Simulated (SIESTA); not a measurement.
Crystal: Cu2Se (Berzelianite).

```
CELL_PARAMETERS angstrom
0.00000 2.92000 2.92000
2.92000 0.00000 2.92000
2.92000 2.92000 0.00000
ATOMIC_POSITIONS crystal
Se 0.00000 0.00000 0.00000
Cu 0.50000 0.50000 0.50000
Cu 0.75000 0.75000 0.75000
```

```yaml
Program: SIESTA 5.4.2
Task: relaxation of cell and atoms
Functional: LDA
Potentials_or_basis: PseudoDojo 0.4 standard (LDA files)
Basis: DZP (energy shift 0.02 Ry)
Grid_cutoff: 800 Ry
Energy_shift: 0.02 Ry
k_mesh: 6 × 6 × 6
Occupations: fermi-dirac, width 0.05 eV
Spin: non-collinear spin, ferrimagnetic start
Starting_moments: "[[0.0, 0.0, 0.0], [0.346, 0.346, 0.346], [-0.173, -0.173, -0.173]] μB"
```

At the start: pressure -13.5 GPa; volume 16.60 Å³/atom.

Problem. Where does the relaxation end?

Solution. Over 10 steps the energy falls by 101.3 meV/atom and the volume is 14.49 Å³/atom (-12.7 %); space group F-43m (No. 216, to 0.05 Å); moment 0.00 μB per cell.

The path:
```
step  energy change (eV)  largest force (eV/Å)  pressure (GPa)  volume (Å³)
   1              0.0000                0.0000          -13.52        49.79
   2             -0.0422                0.0000          -12.85        49.28
   3             -0.2653                0.0000            7.03        41.58
   4             -0.2743                0.0000           -5.14        45.30
   5             -0.2942                0.0000            3.25        42.51
   6             -0.3010                0.0000           -1.54        44.03
   7             -0.3038                0.0000            0.54        43.33
   8             -0.3039                0.0000           -0.41        43.56
   9             -0.3040                0.0000            0.16        43.41
  10             -0.3040                0.0000           -0.03        43.47
```

Final structure:
```xyz
3
Lattice="0.0000 2.7907 2.7907 2.7907 0.0000 2.7907 2.7907 2.7907 0.0000" Properties=species:S:1:pos:R:3 pbc="T T T"
Se    0.0000    0.0000    0.0000
Cu    2.7907    2.7907    2.7907
Cu    4.1860    4.1860    4.1860
```

Caveat: semicore shells carry a single zeta, which can move pressures by several GPa and volumes by a few percent; the volume moved by -13 % from the deposited cell, more than functionals usually miss; the basis of atomic orbitals isn't converged, which shifts pressures, moduli and gaps.

Time and hardware: the LDA cell relaxation behind this (3 atoms in its input) needed 8.3 min on one thread of Arm Neoverse V1. Launch command: `siesta Cu2Se.fdf > Cu2Se.out 2>&1`. The host was shared with other jobs, which can slow a run.
